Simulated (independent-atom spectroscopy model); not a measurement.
# KCuSe: electron backscattering and penetration

Material: KCuSe, density 4.178 g/cm³ (from a cell in the Crystallography Open Database). Simulated by single-scattering Monte Carlo in a thick homogeneous target (6000 tracks per energy, so values carry statistical noise): Dirac partial-wave elastic cross sections of free atoms and continuous slowing down by the Joy-Luo formula, without straggling or secondary electrons. Tracks are followed down to 3 % of the beam energy or 100 eV, whichever is larger.

Input settings:

```yaml
task: "sem"
elements: ["K", "Cu", "Se"]
counts: [1, 1, 1]
density: 4.178   # g/cm^3
beam_energy: [15, 25, 30]   # keV
tilt: 30   # deg
```

Beam tilt 30° from the normal.

| beam (keV) | backscatter coefficient | mean exit energy / beam energy | depth holding 99 % of tracks (nm) | median deposition depth (nm) | radius holding 90 % of exits (nm) |
| --- | --- | --- | --- | --- | --- |
| 15 | 0.36 | 0.70 | 1300 | 400 | 790 |
| 25 | 0.34 | 0.71 | 3100 | 950 | 1900 |
| 30 | 0.34 | 0.71 | 4300 | 1300 | 2600 |

Run: 1.9 s of CPU time on 1 thread of Intel(R) Xeon(R) Processor @ 2.60GHz (shared host), peak memory 0.87 GiB.
